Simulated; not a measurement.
## Re on a Mo site in MoS₂

These are results of DFT PBE+D3(BJ), scalar-relativistic, plane waves, PAW, not measurements. (420 eV cutoff, 3×3×2 k-mesh, shifted by half a step, Gaussian smearing of 0.01 eV, collinear spin)

Host crystal, relaxed:

```
Mo S
1.0
     3.14928    0.00000    0.00000
    -1.57464    2.72735    0.00000
     0.00000    0.00000   12.09283
Mo S
2 4
Direct
  0.66667 0.33333 0.25000
  0.33333 0.66667 0.75000
  0.33333 0.66667 0.37949
  0.66667 0.33333 0.87949
  0.33333 0.66667 0.12051
  0.66667 0.33333 0.62051
```

Supercell of 24 atoms, rows in host cell vectors: 0 -2 0; -2 0 0; 0 0 -1. Atoms relax at the host's cell, keeping the symmetry that the supercell leaves at the site. The cell is small, so energies carry finite-size errors of tenths of an eV. The host's Kohn–Sham gap is 0.77 eV. Atoms are taken from and returned to the elements' standard states. Charged cells are corrected for image charges with the computed static dielectric tensor (mean 12.9) and aligned with the host's potential at far atoms (alignment terms reach 0.33 eV; the program doubts the alignment in some charges, where it is up to 0.33 eV). No band-filling term is added, and the Fermi level counts from the host's valence band top.

Spin-orbit coupling is left out, which matters for the bands and energies of heavy elements. Starting moments were lost in some runs.

Defect: Re on a Mo site set at (0.667, 0.333, 0.250) of the host cell. Before relaxation its nearest neighbours are 6 S at 2.40 Å.

```json
{"charge": "+1", "E_f at the valence band top (eV)": "1.24", "over the neutral state (eV)": "-0.51", "moment (μB)": "0.00", "largest move (Å)": "0.01", "atoms near the site": "6 S at 2.39 Å"}
{"charge": "0", "E_f at the valence band top (eV)": "1.75", "over the neutral state (eV)": "0.00", "moment (μB)": "0.06", "largest move (Å)": "0.02", "atoms near the site": "6 S at 2.39 Å"}
{"charge": "-1", "E_f at the valence band top (eV)": "2.53", "over the neutral state (eV)": "0.78", "moment (μB)": "0.22", "largest move (Å)": "0.02", "atoms near the site": "6 S at 2.39 Å"}
```

Among the charges computed the stable one is +1 at the valence band top, changing to 0 at 0.51 eV. In charge -1 the extra carrier would gain by moving to a band edge of the host, so it isn't bound in the gap. In charge 0, -1 the cell has partly filled bands: a level of the defect may be part filled, the carrier may sit in the host's bands, or levels may cross between the k points, so transitions that involve it are doubtful. Fractional moments come from partly filled bands of the small cell.

Wall times with 24 atoms in the input, where recorded: PBE+D3(BJ) single point, 2.7 s; PBE+D3(BJ) relaxation (3 runs), 51 to 64 s each. They ran on 4 threads of AMD EPYC 7B13 (Zen 3). Launch command: `dft run input.yaml --threads 4 --pin off --max-ram 10240MiB --backend cpu --events-out ev --progress --plain --runs-dir out`. This isn't a like-for-like benchmark. The machines were shared, and the program was a development build.
